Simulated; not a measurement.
# LaGe3Ir under changes of volume

One of the cells (19.983 Å³/atom); the others are scaled copies at fixed shape and fractional positions:

```
Ir La Ge
1.0
    -2.22362    2.22362    5.05176
     2.22362   -2.22362    5.05176
     2.22362    2.22362   -5.05176
Ir La Ge
1 1 3
Direct
  0.23877 0.23877 0.00000
  0.57853 0.57853 0.00000
  0.00049 0.00049 0.00000
  0.84263 0.34263 0.50000
  0.34263 0.84263 0.50000
```

The cell is a database's computed one.

```yaml
Program: an electronic-structure code
Functional: PBEsol
Potentials_or_basis: built-in PAW
Cutoff: "420 eV (not typed: the program's choice for these potentials)"
k_mesh: 8 × 8 × 8
Occupations: fermi-dirac, width 0.05 eV
Spin: no spin polarisation
```

```csv
volume (Å³/atom),energy over the lowest point (meV/atom),pressure (GPa),largest force (eV/Å)
18.784,13.76,5.7,0.300
19.183,?,?,?
19.583,0.00,0.0,0.067
19.983,3.03,-2.4,0.042
20.382,11.71,-4.5,0.138
20.782,25.40,-6.4,0.225
21.182,43.57,-8.1,0.306
```

Question: What does the run at 19.183 Å³/atom give?

Answer: Energy over the lowest point 3.31 meV/atom; pressure 2.7 GPa; largest force 0.176 eV/Å.

Worked out: A Birch-Murnaghan fit of order 3 (a polynomial in V^(-2/3)) to the other rows has its minimum at 19.58 Å³/atom with B0 = V·E''(V) = 125 GPa and B' = 4.8 at fixed shape and positions, which overstates the stiffness. It gives 3.32 meV/atom at 19.183 Å³/atom, against the run's 3.31, and -dE/dV = 2.7 GPa, against 2.7.

Energies are extrapolated to zero smearing.

Caveats: the PAW data sets come from PBE, with cores solved anew for the run's functional, which leaves a small shift of forces and pressure.

Time and hardware: 7 timed runs behind this (PBEsol single point; inputs of 5 atoms) needed 21 to 33 s of wall time each (median 25 s), on 2 threads of Arm Neoverse N1. Launch command: `dft run input.yaml --threads 2 --pin off --max-ram 5632MiB --backend cpu --events-out ev --progress --plain --runs-dir out`. The hosts were shared, and the program was a development build.
